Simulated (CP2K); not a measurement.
## MnS under changes of volume

One of the cells (17.667 Å³/atom); the others are scaled copies at fixed shape and fractional positions:

```xyz
2
Lattice="3.6833 0.0000 0.0000 1.8417 3.1898 0.0000 1.8417 1.0633 3.0074" Properties=species:S:1:pos:R:3 pbc="T T T"
Mn    0.0000    0.0000    0.0000
S     3.6833    2.1266    1.5037
```

| Item | Value |
| --- | --- |
| Program | CP2K 2026.2 |
| Functional | LDA |
| Potentials or basis | GTH_POTENTIALS Mn GTH-PADE-q15, S GTH-PADE-q6; TZVP-MOLOPT-SR-GTH, TZVP-MOLOPT-PBE-GTH basis |
| Density cutoff | 6803 eV |
| k mesh | 9 × 9 × 9 |
| Occupations | fermi-dirac, width 0.1 eV |
| Spin | collinear spin, ferromagnetic start |
| Starting moments | [4.0, 0.0] μB |

```csv
volume (Å³/atom),energy over the lowest point (meV/atom),pressure (GPa),moment (μB per cell)
16.607,0.00,-8.0,4.54
16.961,?,?,?
17.314,37.65,-9.6,4.65
17.667,59.21,-10.4,4.70
18.021,82.43,-11.1,4.74
18.374,107.17,-11.7,4.78
18.727,133.26,-12.3,4.82
```

**Question.** What does the run at 16.961 Å³/atom give?

**Answer.** Energy over the lowest point 17.90 meV/atom; pressure -8.8 GPa; moment 4.60 μB per cell.

Worked out: A Birch-Murnaghan fit of order 3 (a polynomial in V^(-2/3)) to the other rows has no minimum within the range. It gives 17.89 meV/atom at 16.961 Å³/atom, against the run's 17.90, and -dE/dV = -8.5 GPa, against -8.8. A parabola through the other rows of the moment, of slope 0.154 μB per Å³/atom there, gives 4.60 μB, against the run's 4.60.

Energies are extrapolated to zero smearing.

Caveats: the basis of atomic orbitals isn't converged, which shifts pressures, moduli and gaps; a cell with one magnetic atom can't hold antiferromagnetic order, which such compounds often take.

Run times: 7 timed runs behind this (LDA single point; inputs of 2 atoms) took 34 to 57 s of wall time each (median 49 s), on 2 threads of Arm Neoverse V1. Launch command: `OMP_NUM_THREADS=2 cp2k.psmp -i mns_eos.inp -o mns_eos.out`. The hosts were shared, so the times are rough.
